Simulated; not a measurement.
LaTe2:

```
La Te
1.0
     4.55600    0.00000    0.00000
     0.00000    4.55600    0.00000
     0.00000    0.00000    9.17600
La Te
2 4
Direct
  0.00000 0.50000 0.72500
  0.50000 0.00000 0.27500
  0.00000 0.50000 0.36200
  0.50000 0.00000 0.63800
  0.50000 0.50000 0.00000
  0.00000 0.00000 0.00000
```

| Quantity | Value |
| --- | --- |
| Program | unnamed code |
| Task | relaxation of cell and atoms |
| Functional | PBE |
| Dispersion | D3(BJ) |
| Potentials or basis | built-in PAW |
| Cutoff | 420 eV (not typed: the program's choice for these potentials) |
| k mesh | 6 × 6 × 3 |
| Occupations | fermi-dirac, width 0.05 eV |
| Spin | no spin polarisation |

At the start: volume 31.74 Å³/atom.

**Question.** Where does the relaxation end?

**Answer.** It ends after 5 steps and the volume is 30.88 Å³/atom (-2.7 %); space group P4/nmm (No. 129, to 0.05 Å).

The path:
| step | energy change (eV) | largest force (eV/Å) | volume (Å³) |
| --- | --- | --- | --- |
| 1 | 0.0000 | 0.1353 | 190.47 |
| 2 | -0.0186 | 0.1034 | 182.09 |
| 3 | -0.0315 | 0.0032 | 185.44 |
| 4 | -0.0315 | 0.0003 | 185.29 |
| 5 | -0.0309 | 0.0002 | 185.29 |

Final structure:
```
La Te
1.0
     4.50828    0.00000    0.00000
     0.00000    4.50828    0.00000
     0.00000    0.00000    9.11647
La Te
2 4
Direct
  0.00000 0.50000 0.72639
  0.50000 0.00000 0.27361
  0.00000 0.50000 0.36532
  0.50000 0.00000 0.63468
  0.50000 0.50000 0.00000
  0.00000 0.00000 0.00000
```

Caveat: the plane-wave basis is chosen anew once the cell has moved, so the energies of steps on either side of that aren't comparable.

The PBE+D3(BJ) cell relaxation behind this (6 atoms in its input) took 18 s (wall time) on 2 threads of Intel Xeon Platinum 8488C (Sapphire Rapids), with a peak memory of 0.61 GiB. Launch command: `dft run input.yaml --threads 2 --pin off --max-ram 5632MiB --backend cpu --events-out ev --progress --plain --runs-dir out`. The host was shared with other jobs. The program was a development build.
